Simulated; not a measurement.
Ba₄Ta₂O₉, one structure, two calculations

Cell: a COD entry whose atoms were relaxed with PBE, the cell held.

Space group P6_3/m (No. 176); a = 6.1885, c = 16.1277 Å, γ = 120.00°.

```csv
site,Wyckoff,site symmetry,x,y,z
Ba1,2a,-6..,0.0000,0.0000,0.2500
Ba3,4f,3..,0.3333,0.6667,0.1311
Ba7,2b,-3..,0.0000,0.0000,0.0000
Ta,4f,3..,0.3333,0.6667,0.8427
O13,6h,m..,0.5856,0.0496,0.2500
O19,12i,1,0.7389,0.6383,0.1048
```

One atom of each set is listed.

First run. Computed with an electronic-structure code: DFT, PBE, plane waves and PAW, scalar-relativistic, 420 eV cutoff, Γ-centred 4×4×2 k-points, Fermi–Dirac smearing 0.02 eV.

```
site  V_zz (10²¹ V/m²)     η
 Ba1              7.82  0.00
 Ba3             15.75  0.00
 Ba7            -11.56  0.00
  Ta             17.72  0.00
 O13              3.01  0.96
 O19             -1.21  0.83
```

Second run. The same atoms and settings, except that spin–orbit coupling is included (fully relativistic PAW files).

(1) What does the second run give?

Answers

(1) 

```tsv
site	V_zz	η	change of V_zz
Ba1	7.86	0.00	+0.04
Ba3	15.81	0.00	+0.06
Ba7	-11.57	0.00	-0.01
Ta	17.99	0.00	+0.27
O13	3.02	0.97	+0.01
O19	-1.17	0.86	+0.04
```

The largest change of V_zz is on Ta, from 17.72 to 17.99. In per cent, |V_zz| changes by 0 on Ba, +2 on Ta, -3 to 0 on O (all sites that start above 0.5).

With these PAW files V_zz is typically within 2 to 3 % of all-electron values, but misses above 10 % occur on Ta.

Timing: of two timed runs behind this (inputs of 30 atoms), the shorter took 4.7 min of wall time and the longer 15 min, on one thread of Intel Xeon Platinum 8259CL (Skylake/Cascade Lake). Launch command: `dft run input.yaml --threads 1 --pin off --max-ram 3072MiB --backend cpu --events-out ev --progress --plain --runs-dir out`. The hosts were shared, and the program was a development build.
